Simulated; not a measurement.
**GaAs with Te replacing As — gradients around a point defect**

Defect: Te replacing As, cell charge +1, 54 atoms; a supercell of GaAs (zinc blende type, F-43m) built from a structure deposited in the COD, with the ions relaxed around the defect (PBE).

Space group F-43m (No. 216); a = 16.9611 Å.

```csv
site,Wyckoff,site symmetry,x,y,z
Ga1,16e,.3m,0.4095,0.0905,0.4095
Ga3,24g,2.mm,0.7500,0.0838,0.7500
Ga5,48h,..m,0.7511,0.9170,0.5830
Ga14,4d,-43m,0.7500,0.7500,0.7500
Ga18,16e,.3m,0.0835,0.5835,0.9165
Te,4a,-43m,0.5000,0.0000,0.5000
As29,48h,..m,0.6679,0.9988,0.6679
As32,16e,.3m,0.8332,0.8332,0.6668
As36,16e,.3m,0.1666,0.6666,0.8334
As42,24f,2.mm,0.0000,0.6661,0.0000
```

One atom of each set is listed; the run and its k-mesh use a cell of 54 atoms with edges of 11.99, 11.99, 11.99 Å.

The numbers come from a DFT calculation (PBE, plane waves and PAW (field gradients read without the response of the frozen cores, which leaves them typically 4 to 6 % off), scalar-relativistic, 420 eV cutoff, Γ-centred 3×3×3 k-points, Fermi–Dirac smearing 0.01 eV, cell charge +1).

Conventions: |V_zz| ≥ |V_yy| ≥ |V_xx|, η = (V_xx − V_yy)/V_zz, C_Q = eQV_zz/h.

Moments used: Q(69Ga) = 171.0 mb; Q(75As) = 311.0 mb. A dash for C_Q marks nuclei without such a moment.

Question: List the sites by distance from the defect with their parameters.

Answer: The run is not spin-polarised.

| site | atoms alike | distance (Å) | to the next image (Å) | V_zz (10²¹ V/m²) | η | C_Q (MHz) |
| --- | --- | --- | --- | --- | --- | --- |
| Te | 1 | 0.00 | 11.99 | 0.00 | – | – |
| Ga1 | 4 | 2.66 | 9.94 | 7.46 | 0.00 | 30.8 |
| As29 | 12 | 4.03 | 7.97 | 1.71 | 0.24 | 12.9 |
| Ga5 | 12 | 4.70 | 8.36 | -0.70 | 0.46 | -2.89 |
| As42 | 6 | 5.66 | 8.94 | 0.33 | 0.86 | 2.51 |
| Ga3 | 6 | 6.16 | 6.16 | 0.24 | 0.74 | 0.974 |
| As36 | 4 | 6.92 | 6.92 | -0.095 | 0.00 | -0.717 |
| As32 | 4 | 6.92 | 6.92 | -0.18 | 0.00 | -1.39 |
| Ga18 | 4 | 7.34 | 7.34 | -0.11 | 0.00 | -0.462 |
| Ga14 | 1 | 7.34 | 7.34 | 0.00 | – | 0 |

In the pure host every site is cubic and has no gradient, so all of these come from the defect and its images.

The impurity has 4 Ga at 2.66 Å.

The defect repeats with the cell of 54 atoms, so it feels its images. Ga3, As36, As32, Ga18 and Ga14 lie about as near to a second image as to the first, so V_zz and η there (zeros too) aren't those beside a lone defect. The relaxation keeps the site symmetry -43m of the start, so the impurity can't leave its site; a start off the site could end lower. A uniform background compensates the cell's charge. Without spin–orbit coupling the gradients at and beside Te can be off by some per cent, at some sites by more. With a gap of 0.6 eV on this mesh, small gradients can still move by 0.1 × 10²¹ V/m² or more as the k-mesh gets denser. Where η is near 1 the sign of V_zz means little.

Run time: the run behind this (54 atoms in its input) took 2.2 min (wall time) on 4 threads of AMD EPYC 9R45 (Zen 5), with a peak memory of 5.6 GiB. Launch command: `dft run input.yaml --threads 4 --pin off --max-ram 8192MiB --backend cpu --events-out ev --progress --plain --runs-dir out`. The machine was shared with other jobs. The program was a development build.
